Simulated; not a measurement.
## Calculated with an electronic-structure code: CdPd, vacancy hop by nudged elastic band

input.yaml:

```yaml
crystal:
  lattice:
    - [6.09841, 0.0, 0.0]
    - [0.0, 6.09841, 0.0]
    - [0.0, 0.0, 7.313822]
  atoms:
    - { symbol: Cd, position: [-0.00155349, -0.00072612, 0.00293308] }
    - { symbol: Pd, position: [0.24910254, 0.25001984, 0.24601249] }
    - { symbol: Cd, position: [0.00026261, -0.00431278, 0.496871] }
    - { symbol: Pd, position: [0.2486821, 0.25338353, 0.75162157] }
    - { symbol: Cd, position: [7.08e-05, 0.50319978, -0.0015638] }
    - { symbol: Pd, position: [0.25392707, 0.75257846, 0.24793202] }
    - { symbol: Pd, position: [0.24727649, 0.74961325, 0.7479262] }
    - { symbol: Cd, position: [0.50297659, -0.00121756, -0.00097222] }
    - { symbol: Pd, position: [0.74943563, 0.25146805, 0.25172826] }
    - { symbol: Cd, position: [0.50410511, 0.00255987, 0.50398792] }
    - { symbol: Pd, position: [0.7547408, 0.24906728, 0.74490673] }
    - { symbol: Cd, position: [0.50636204, 0.50285325, -0.00587925] }
    - { symbol: Pd, position: [0.74928595, 0.74552396, 0.25013916] }
    - { symbol: Cd, position: [0.50112367, 0.50589596, 0.49374079] }
    - { symbol: Pd, position: [0.75314595, 0.7491948, 0.75060772] }
kpoints:
  mp_grid: { grid: [2, 2, 2] }
magnetization:
  spin_polarized: false
scf:
  occupations: { method: fermi_dirac, width: 0.1 }
hamiltonian:
  pseudopotentials: { kind: paw }
  xc: pbe
basis:
  ecutwfc: 420
neb:
  images: 3
  relax_end_points: true
  climbing: true
  f_tol: 0.1
  max_iterations: 40
  order_check: false
  final_atoms:
    - { symbol: Cd, position: [-0.00155349, -0.00072612, 0.00293308] }
    - { symbol: Pd, position: [0.24910254, 0.25001984, 0.24601249] }
    - { symbol: Cd, position: [0.00088115, -0.49630827, 0.49936609] }
    - { symbol: Pd, position: [0.2486821, 0.25338353, 0.75162157] }
    - { symbol: Cd, position: [7.08e-05, 0.50319978, -0.0015638] }
    - { symbol: Pd, position: [0.25392707, 0.75257846, 0.24793202] }
    - { symbol: Pd, position: [0.24727649, 0.74961325, 0.7479262] }
    - { symbol: Cd, position: [0.50297659, -0.00121756, -0.00097222] }
    - { symbol: Pd, position: [0.74943563, 0.25146805, 0.25172826] }
    - { symbol: Cd, position: [0.50410511, 0.00255987, 0.50398792] }
    - { symbol: Pd, position: [0.7547408, 0.24906728, 0.74490673] }
    - { symbol: Cd, position: [0.50636204, 0.50285325, -0.00587925] }
    - { symbol: Pd, position: [0.74928595, 0.74552396, 0.25013916] }
    - { symbol: Cd, position: [0.50112367, 0.50589596, 0.49374079] }
    - { symbol: Pd, position: [0.75314595, 0.7491948, 0.75060772] }
```

Run with:

```bash
dft run input.yaml --threads 4 --pin off --max-ram 8192MiB --backend cpu --events-out ev --progress --plain --runs-dir out
```

Origin of the cell: a database entry, scaled a little.

The cell is 2×2×2 cells of CdPd with one Cd taken out; atom 3 (Cd) hops into the empty site, 3.00 Å away before the end points are relaxed. All atoms were shaken by about 0.02 Å first.

Output (shortened):

```
SCF iter   1: F=—  HF=-113568.645839 eV  Δρ=6.40e-3  dr2=1.41e-1  defer=97
SCF iter   2: F=—  HF=-113568.640677 eV  Δρ=6.29e-3  dr2=1.23e-1  defer=134
SCF iter   3: F=—  HF=-113568.615870 eV  Δρ=1.20e-3  dr2=4.79e-3  defer=134
SCF iter   4: F=—  HF=-113568.614957 eV  Δρ=1.90e-4  dr2=9.82e-5  defer=134
SCF iter   5: F=—  HF=-113568.614596 eV  Δρ=6.27e-5  dr2=8.82e-6  defer=134
SCF iter   6: F=—  HF=-113568.614596 eV  Δρ=1.42e-5  dr2=2.79e-7  defer=134
SCF iter   7: F=-113568.614596 eV  HF=-113568.614596 eV  Δρ=4.85e-6  dr2=5.73e-8
NEB iter   1: max|band force component| = 2.667e0 eV/Å  barrier→ = 2.6001 eV  barrier← = 2.6002 eV  Δτ_max = 0.2000 Å  (42 SCF iters)
NEB iter   2: max|band force component| = 4.893e-1 eV/Å  barrier→ = 1.0754 eV  barrier← = 1.0755 eV  CI = image 2  Δτ_max = 0.0833 Å  (24 SCF iters)
NEB iter   3: max|band force component| = 2.207e-1 eV/Å  barrier→ = 0.9835 eV  barrier← = 0.9836 eV  CI = image 2  Δτ_max = 0.0201 Å  (21 SCF iters)
NEB iter   4: max|band force component| = 2.846e-2 eV/Å  barrier→ = 0.9731 eV  barrier← = 0.9732 eV  CI = image 2  Δτ_max = 0.0000 Å  (19 SCF iters)
--- NEB band (5 images, 4 band iterations, 106 SCF iterations, 35 more in tests of the images' electronic states and relaxations of end points) ---
  forward barrier  = 0.973071 eV
  backward barrier = 0.973169 eV
  lagrangian_above_aufbau_ev (what the smearing adds, to first order; not taken off the barriers): saddle image -0.090751 eV, end points -0.092095 and -0.092075 eV
  climbing image's point = of an order that was not read
  energies are F+E_penalty+E_count in eV, relative to image 0
  image     s (Å)  Δ vs image 0  max|band force component| (eV/Å)
      0    0.0000      0.000000                                 —
      1    0.8407      0.420007                          1.014e-2
  *   2    1.6811      0.973071                          2.846e-2
      3    2.5235      0.417964                          1.023e-2
      4    3.3661     -0.000098                                 —
```

The converged band:

| image | path over all atoms (Å) | ΔF (eV) | Cd x | y | z (Å) |
| --- | --- | --- | --- | --- | --- |
| 0 | 0.00 | 0.000 | 0.01 | 0.00 | 3.64 |
| 1 | 0.84 | 0.420 | 0.01 | -0.67 | 3.65 |
| 2 | 1.68 | 0.973 | 0.01 | -1.52 | 3.65 |
| 3 | 2.52 | 0.418 | 0.01 | -2.37 | 3.65 |
| 4 | 3.37 | 0.000 | 0.01 | -3.04 | 3.65 |

Relaxed start, forces in eV/Å:

```xyz
15
Lattice="6.098 0.000 0.000 0.000 6.098 0.000 0.000 0.000 7.314" Properties=species:S:1:pos:R:3:forces:R:3 pbc="T T T" image=0
Cd    0.007    0.005   -0.007   -0.001    0.001   -0.008
Pd    1.516    1.545    1.849    0.010   -0.005    0.003
Cd    0.009   -0.001    3.644   -0.001    0.004    0.006
Pd    1.514    1.543    5.446    0.006   -0.004   -0.001
Cd    0.007    3.053   -0.008    0.001   -0.002   -0.005
Pd    1.521    4.563    1.843   -0.003   -0.001    0.009
Pd    1.516    4.564    5.450    0.008    0.000   -0.005
Cd    3.058    0.006   -0.010    0.000   -0.001   -0.004
Pd    4.595    1.544    1.850    0.001    0.001    0.001
Cd    3.057    0.003    3.648   -0.001    0.000    0.003
Pd    4.601    1.543    5.443   -0.012    0.001    0.001
Cd    3.058    3.051   -0.012   -0.001    0.003   -0.003
Pd    4.595    4.561    1.846   -0.006    0.004    0.008
Cd    3.054    3.054    3.649    0.004    0.000    0.000
Pd    4.598    4.563    5.448   -0.007    0.001   -0.004
```

Highest image (2), forces in eV/Å:

```xyz
15
Lattice="6.098 0.000 0.000 0.000 6.098 0.000 0.000 0.000 7.314" Properties=species:S:1:pos:R:3:forces:R:3 pbc="T T T" image=2
Cd    0.008    0.068   -0.009    0.000    0.010   -0.001
Pd    1.446    1.530    2.006    0.002    0.000   -0.007
Cd    0.008   -1.519    3.648    0.000    0.000    0.001
Pd    1.446    1.530    5.289    0.002    0.000    0.007
Cd    0.008    2.992   -0.009    0.000   -0.010    0.000
Pd    1.630    4.579    1.608    0.018    0.000    0.000
Pd    1.630    4.579    5.688    0.018    0.000    0.000
Cd    3.057    0.179   -0.009    0.000   -0.016    0.000
Pd    4.668    1.530    2.007   -0.002    0.000   -0.007
Cd    3.057   -0.058    3.648    0.000   -0.028    0.000
Pd    4.668    1.530    5.289   -0.002    0.000    0.007
Cd    3.057    2.881   -0.009    0.000    0.016    0.001
Pd    4.484    4.579    1.608   -0.018    0.000   -0.001
Cd    3.057    3.118    3.648    0.000    0.028    0.000
Pd    4.484    4.579    5.688   -0.017    0.000    0.000
```

Relaxed end, forces in eV/Å:

```xyz
15
Lattice="6.098 0.000 0.000 0.000 6.098 0.000 0.000 0.000 7.314" Properties=species:S:1:pos:R:3:forces:R:3 pbc="T T T" image=4
Cd    0.008    0.008   -0.008    0.002   -0.001   -0.001
Pd    1.517    1.516    1.851    0.004    0.004   -0.002
Cd    0.008   -3.039    3.647   -0.003   -0.003    0.001
Pd    1.516    1.516    5.446    0.001    0.001    0.003
Cd    0.008    3.056   -0.008   -0.002   -0.001   -0.002
Pd    1.519    4.595    1.848    0.003    0.000   -0.001
Pd    1.517    4.596    5.448    0.004   -0.004    0.001
Cd    3.057    0.008   -0.010    0.001   -0.002    0.002
Pd    4.596    1.516    1.851   -0.001    0.003   -0.003
Cd    3.057    0.006    3.649    0.002    0.001    0.001
Pd    4.599    1.516    5.446   -0.005    0.003    0.002
Cd    3.057    3.055   -0.010    0.001    0.002    0.004
Pd    4.596    4.596    1.848   -0.004   -0.005    0.002
Cd    3.057    3.056    3.650    0.001    0.002   -0.004
Pd    4.597    4.595    5.449   -0.003    0.000   -0.003
```

Barrier of this path: 0.97 eV forwards, 0.97 eV backwards, after 4 band iterations.

Caveats: the k mesh is coarse if the cell is a metal; a small cell with a neutral vacancy and no spin, whose shape can make like sites unlike; the cell is held at a rescaled volume, and strain moves barriers; the hop was drawn among near neighbours and need not be the easiest path; few images and a loose tolerance, and neither the top nor the ends were tested for their order.

Time: 110 s on 4 threads of Arm Neoverse V2, on a shared host, peak memory 1.9 GiB, from the program's own first density.
